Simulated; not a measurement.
## Hg₃S₂Cl₂: ³⁵Cl nuclear quadrupole resonance

Cell: a computed structure from the Materials Project (it need not be an observed phase).

```cif
data_Hg3S2Cl2
_symmetry_space_group_name_H-M 'Pmc2_1'
_symmetry_Int_Tables_number 26
_cell_length_a 4.6909
_cell_length_b 9.6538
_cell_length_c 9.0794
_cell_angle_alpha 90.000
_cell_angle_beta 90.000
_cell_angle_gamma 90.000
loop_
_atom_site_label
_atom_site_type_symbol
_atom_site_symmetry_multiplicity
_atom_site_Wyckoff_symbol
_atom_site_fract_x
_atom_site_fract_y
_atom_site_fract_z
Hg1 Hg 2 a 0.0000 0.7830 0.7732
Hg3 Hg 2 a 0.0000 0.4821 0.5244
Hg5 Hg 2 b 0.5000 0.7800 0.3508
S7 S 2 a 0.0000 0.7355 0.5088
S8 S 2 a 0.0000 0.2370 0.5318
Cl11 Cl 2 b 0.5000 0.9928 0.7318
Cl13 Cl 2 b 0.5000 0.4743 0.7763
```

One atom of each set is listed.

Method: Kohn–Sham DFT, PBE, plane waves and PAW, scalar-relativistic, 420 eV cutoff, Γ-centred 6×3×3 k-points, Fermi–Dirac smearing 0.02 eV.

³⁵Cl: I = 3/2, Q = -81.12 mb (year-2017 value). Static lattice, zero field.

**Question.** Predict the zero-field ³⁵Cl lines of each site.

**Answer.** For I = 3/2 there is one line, ν = (|C_Q|/2)(1 + η²/3)^½.

```json
{"site": "Cl11", "atoms": "2", "V_zz (10²¹ V/m²)": "20.9", "C_Q (MHz)": "-40.9", "η": "0.28", "line frequencies (MHz)": "20.7"}
{"site": "Cl13", "atoms": "2", "V_zz (10²¹ V/m²)": "14.07", "C_Q (MHz)": "-27.6", "η": "0.15", "line frequencies (MHz)": "13.9"}
```

**Question.** And for ³⁷Cl (I = 3/2, Q = -63.93 mb) on Cl11?

**Answer.** C_Q scales with Q to -32.3 MHz, with lines at 16.3 MHz.

At Cl11 and Cl13 V_zz points along its bond to Hg (within 3°) in each case.

Without spin–orbit coupling the gradients at and beside Hg can be off by some per cent, at some sites by more.

Hardware: 1 thread of Arm Neoverse V1 (aarch64; 8 cores open to the job, memory cap 2.5 GiB, no GPU), a shared host with a load of 0.4 a core. Wall time 2 min, CPU time 2 min, peak memory 0.86 GiB.
